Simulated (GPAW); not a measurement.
# TiS2 (P-3m1) in GPAW: settings compared

Aim: see how the results for TiS2 move with the level of theory and the settings. Levels: PBE, RPBE+D4, revPBE+D3(BJ). Tasks: single point, relaxation of cell and atoms.

All numbers are computed with GPAW 26.7.0; they aren't measurements. Logs are shortened: lines on timing, memory, paths and dates and some standing lists are left out, and cuts for length are marked. The log counts tension as positive stress, the text compression.

### Step 1. The crystal as given

It takes space group P-3m1 (No. 164, trigonal). The conventional cell has a = 3.412 Å, b = 3.412 Å, c = 5.695 Å, α = 90.00°, β = 90.00°, γ = 120.00°. Ti (site symmetry -3m) has 6 S at 2.43 Å as nearest neighbours. Around S (site symmetry 3m) lie 3 Ti at 2.43 Å.

### Step 2. Single point, PBE

run.py reads:

```python
from ase.dft.bandgap import bandgap
from ase.io import read, write
from ase.units import GPa
from gpaw import GPAW, PW

atoms = read('TiS2.xyz')

calc = GPAW(mode=PW(600),
            xc='PBE',
            kpts={'size': (9, 9, 5), 'gamma': True},
            occupations={'name': 'methfessel-paxton', 'order': 0, 'width': 0.05},
            nbands=24,
            convergence={'density': 1e-05, 'energy': 1e-05},
            maxiter=150,
            txt='gpaw.txt')
atoms.calc = calc
energy = atoms.get_potential_energy()
forces = atoms.get_forces()
stress = atoms.get_stress()
calc.write('gs.gpw')
write('result.traj', atoms)
print(f'Energy: {energy:.6f} eV')
print('Forces (eV/A):')
print(forces.round(4))
print('Stress (GPa):', (stress / GPa).round(3))
print('Fermi level:', round(calc.get_fermi_level(), 4), 'eV')
print(f'Gap: {bandgap(calc)[0]:.4f} eV, direct: {bandgap(calc, direct=True)[0]:.4f} eV')
```

TiS2.xyz reads:

```xyz
3
Lattice="3.4120000000 0.0000000000 0.0000000000 -1.7060000000 2.9548786777 0.0000000000 0.0000000000 0.0000000000 5.6950000000" Properties=species:S:1:pos:R:3 pbc="T T T"
Ti     0.0000000000      0.0000000000      0.0000000000
S      1.7060000002      0.9849595591      4.2712500000
S     -0.0000000002      1.9699191186      1.4237500000
```

Potentials or basis: GPAW PAW data sets (gpaw-data 1.2.1), pw.

Run with:

```console
$ OMP_NUM_THREADS=1 python run.py
```

gpaw.txt:

```text
__  _  _
 | _ |_)|_||  |
 |__||  | ||/\| - 26.7.0

Input parameters:
  mode=PW(ecut=600.0),
  convergence={'density': 1e-05, 'energy': 1e-05},
  kpts=MonkhorstPack(size=(9, 9, 5), gamma=True),
  maxiter=150,
  nbands=24,
  occupations=Occupations(name='methfessel-paxton', order=0, width=0.05),
  xc=XC(name='PBE')

Diagonalizing LCAO Hamiltonian
Converting LCAO to pw mode

            S

         S

       Ti

Atoms  # Å, Bohr magnetons
|   | symbol |         x |        y |        z |    initial magnetic moments |
|---|--------|-----------|----------|----------|-----------------------------|
| 0 |     Ti |  0.000000 | 0.000000 | 0.000000 | ( 0.0000,  0.0000,  0.0000) |
| 1 |      S |  1.706000 | 0.984960 | 4.271250 | ( 0.0000,  0.0000,  0.0000) |
| 2 |      S | -0.000000 | 1.969919 | 1.423750 | ( 0.0000,  0.0000,  0.0000) |

Unit cell  # Å
| periodic |         x |        y |        z |  lengths |     angles |
|----------|-----------|----------|----------|----------|------------|
|      yes |  3.412000 | 0.000000 | 0.000000 | 3.412000 |  90.000000 |
|      yes | -1.706000 | 2.954879 | 0.000000 | 3.412000 |  90.000000 |
|      yes |  0.000000 | 0.000000 | 5.695000 | 5.695000 | 120.000000 |

Number of symmetries: 12
Symmetry operations  # r_c * U_cc + t_c -> r_c
|    | kind |            matrix            |
|----|------|------------------------------|
|  0 |  σ   |  1, 1, 0,  0,-1, 0,  0, 0, 1 |
|  1 |  S6  |  1, 1, 0, -1, 0, 0,  0, 0,-1 |
|  2 |  E   |  1, 0, 0,  0, 1, 0,  0, 0, 1 |
|  3 |  C2  |  1, 0, 0, -1,-1, 0,  0, 0,-1 |
|  4 |  C2  |  0, 1, 0,  1, 0, 0,  0, 0,-1 |
|  5 |  C3  |  0, 1, 0, -1,-1, 0,  0, 0, 1 |
|  6 |  S6  |  0,-1, 0,  1, 1, 0,  0, 0,-1 |
|  7 |  σ   |  0,-1, 0, -1, 0, 0,  0, 0, 1 |
|  8 |  σ   | -1, 0, 0,  1, 1, 0,  0, 0, 1 |
|  9 |  i   | -1, 0, 0,  0,-1, 0,  0, 0,-1 |
| 10 |  C3  | -1,-1, 0,  1, 0, 0,  0, 0, 1 |
| 11 |  C2  | -1,-1, 0,  0, 1, 0,  0, 0,-1 |

BZ-sampling:
  Number of BZ points: 405
  Number of IBZ points: 50

  Monkhorst-Pack size: [9, 9, 5]
  Monkhorst-Pack shift: [0, 0, 0]

K-points  # in reciprocal-cell coordinates
|     |                                coordinates |     weight |
|-----|--------------------------------------------|------------|
|   0 | (  0.00000000,   0.00000000,   0.00000000) | 0.00246914 |
|   1 | (  0.00000000,   0.00000000,   0.20000000) | 0.00493827 |
|   2 | (  0.00000000,   0.00000000,   0.40000000) | 0.00493827 |
|   3 | (  0.11111111,   0.00000000,  -0.40000000) | 0.01481481 |
|   4 | (  0.11111111,   0.00000000,  -0.20000000) | 0.01481481 |
|   5 | (  0.11111111,   0.00000000,   0.00000000) | 0.01481481 |
|   6 | (  0.11111111,   0.00000000,   0.20000000) | 0.01481481 |
|   7 | (  0.11111111,   0.00000000,   0.40000000) | 0.01481481 |
|   8 | (  0.22222222,  -0.11111111,   0.00000000) | 0.01481481 |
|   9 | (  0.22222222,  -0.11111111,   0.20000000) | 0.02962963 |
| ... |                                            |            |
|  49 | (  0.44444444,   0.44444444,   0.40000000) | 0.02962963 |

Plane wave coefficients: 1943
Cutoff: 600.0 eV

Spin-components: 1 (collinear spins)
Bands:           24
Projectors:      16
Spin-degeneracy: 2
Datatype:        complex128

Parallelization:
  kpt:    1
  domain: 1
  band:   1

Density:
  Valence electrons: 24.0
  Components: 1
  Grid points: [20 20 35]
  Charge: 0.0  # |e|

Potential:
  Grid points: [20 20 35]

species:
  Ti:
    name:    Titanium
    Z:       22.0
    valence: 12
    core:    10
    charge:  0.0  # [|e|]
    compensation charges:
      type: gauss
      rc: 0.38  # [Å]
      lmax: 2
    cutoffs:
      filter: 2.23  # [Å]
      core: 1.02  # [Å]
    projectors
    | kind |    occ | energy [eV] | rcut [Å] |
    |------|--------|-------------|----------|
    |   3s |  2.000 |     -62.623 |    1.270 |
    |   4s |  2.000 |      -4.466 |    1.270 |
    |   3p |  6.000 |     -38.862 |    1.058 |
    |   4p |  0.000 |      -1.466 |    1.058 |
    |   3d |  2.000 |      -4.258 |    1.058 |
    |    d |        |      22.953 |    1.058 |

    Using partial waves for Ti as LCAO basis

  S:
    name:    Sulfur
    Z:       16.0
    valence: 6
    core:    10
    charge:  0.0  # [|e|]
    compensation charges:
      type: gauss
      rc: 0.24  # [Å]
      lmax: 2
    cutoffs:
      filter: 1.77  # [Å]
      core: 1.66  # [Å]
    projectors
    | kind |    occ | energy [eV] | rcut [Å] |
    |------|--------|-------------|----------|
    |   3s |  2.000 |     -17.254 |    0.974 |
    |   3p |  4.000 |      -7.008 |    0.979 |
    |    s |        |       9.957 |    0.974 |
    |    p |        |      20.203 |    0.979 |
    |    d |        |       0.000 |    0.900 |

    Using partial waves for S as LCAO basis

Reference energy: -44939.254077  # eV

eigensolver:
  PPCG
  Converge bands: occupied
  niter=2

density mixing:
  MSR1-Mixer
  Pratt-step length: 0.05
  Maximum mixing coefficient: 0.75
  Old densities: 10
  SVD Regularization: 0.005
  Good broyden scale: 1.0
  Trust region scale: 1.0
  Backstep threshold: 4.0
  History deletion threshold: 6.0
  Fourier metric: weight=20.0, sigma=0.015

occupation numbers:
  Methfessel-Paxton:
    width: 0.0500  # eV
    order: 0

poisson solver:
  ecut: 4800.0  # eV

xc functional:
  name: PBE with 2 nearest neighbor stencil

convergence criteria:
- Maximum integral of absolute [dens]ity change: 1e-05 electrons / valence electron
- Maximum [total energy] change in last 3 cyles: 1e-05 eV / valence electron
- Maximum integral of absolute [eigenst]ate change: 4e-08 eV^2 / valence electron
maximum number of iterations: 150

SCF iterations
|iter     | |      energy | eigst |  dens |
|---------|-|-------------|-------|-------|
|iter:   1| |  -19.530511 | +0.10 |       |
|iter:   2| |  -19.262550 | -2.01 | -1.04 |
|iter:   3| |  -18.705139 | -1.52 | -1.11 |
|iter:   4| |  -18.713174 | -2.87 | -1.55 |
|iter:   5| |  -18.726830 | -3.25 | -1.79 |
|iter:   6| |  -18.719146 | -3.58 | -2.04 |
|iter:   7| |  -18.718850 | -4.88 | -2.71 |
|iter:   8| |  -18.718854 | -6.07 | -3.46 |
|iter:   9| |  -18.718854c| -7.49c| -4.07 |
|iter:  10| |  -18.718854c| -7.70c| -4.71 |
|iter:  11| |  -18.718854c| -8.25c| -5.45c|

Converged in 11 steps
Energy contributions relative to reference atoms: (reference = -44939.254077)

Energy contributions:
  Kinetic:          19.312731
  Coulomb:         -21.949576
  Zero:              0.274574
  External:          0.000000
  Xc:              -16.356156
  Entropy:          -0.000850
  Spinorbit:         0.000000
  ----------------------------
  Free energy:     -18.719279
  Extrapolated:    -18.718854

dipole moment: (-5.456541, -9.451007, -18.215125)  # |e|*Ang

Fermi level: 5.860
Eigenvalues  # (at kpt = [0.000, 0.000, 0.000])
| band index |      eig [eV] | occ [0-2] |
|------------|---------------|-----------|
|          0 |       -51.793 |     2.000 |
|        ... |               |           |
|          2 |       -27.984 |     2.000 |
|          3 |       -27.984 |     2.000 |
|          4 |        -7.896 |     2.000 |
|          5 |        -6.218 |     2.000 |
|          6 |         0.531 |     2.000 |
|          7 |         3.090 |     2.000 |
[... 8 lines left out ...]
|         16 |         9.297 |     0.000 |
|         17 |        11.909 |     0.000 |
|        ... |               |           |
|         23 |        18.261 |     0.000 |

No gap
No difference between direct/indirect transitions

Forces  # eV/Ang
|        x |        y |        z |
|----------|----------|----------|
|  0.00000 |  0.00000 |  0.00000 |  # Ti   0
| -0.00000 | -0.00000 |  0.09834 |  # S    1
|  0.00000 |  0.00000 | -0.09834 |  # S    2

Stress tensor  # eV/Ang^3
|         x |         y |         z |
|-----------|-----------|-----------|
| -0.000416 |  0.000000 |  0.000000 |
|  0.000000 | -0.000416 |  0.000000 |
|  0.000000 |  0.000000 | -0.006695 |

# Writing to gs.gpw (mode='')
```

stdout:

```text
Energy: -18.718854 eV
Forces (eV/A):
[[ 0.      0.      0.    ]
 [-0.     -0.      0.0983]
 [ 0.      0.     -0.0983]]
Stress (GPa): [-0.067 -0.067 -1.073  0.     0.     0.   ]
Fermi level: 5.8602 eV
Gap: 0.0000 eV, direct: 0.0000 eV
```

Run time: 38 s. Hardware: 1 thread of Arm Neoverse V1, shared host; peak memory 0.2 GiB.

Results:

```
Free energy            : -18.7193 eV
Pressure               : 0.4 GPa
Largest force          : 0.098 eV/Å
Band gap on the k mesh : none (metal or under the smearing width)
```

Forces in eV/Å, atoms in the order of the input:
```
Ti   0.000  0.000  0.000
S    0.000  0.000  0.098
S    0.000  0.000 -0.098
```

Levels at points of the mesh, in eV from the Fermi level:
| k point | band 10 | band 11 | band 12 | band 13 | band 14 | band 15 |
| --- | --- | --- | --- | --- | --- | --- |
| (0.00, 0.00, 0.00) | -0.03 | 0.06 | 0.06 | 0.49 | 0.49 | 0.90 |

(Continued in part 2 of 2.)
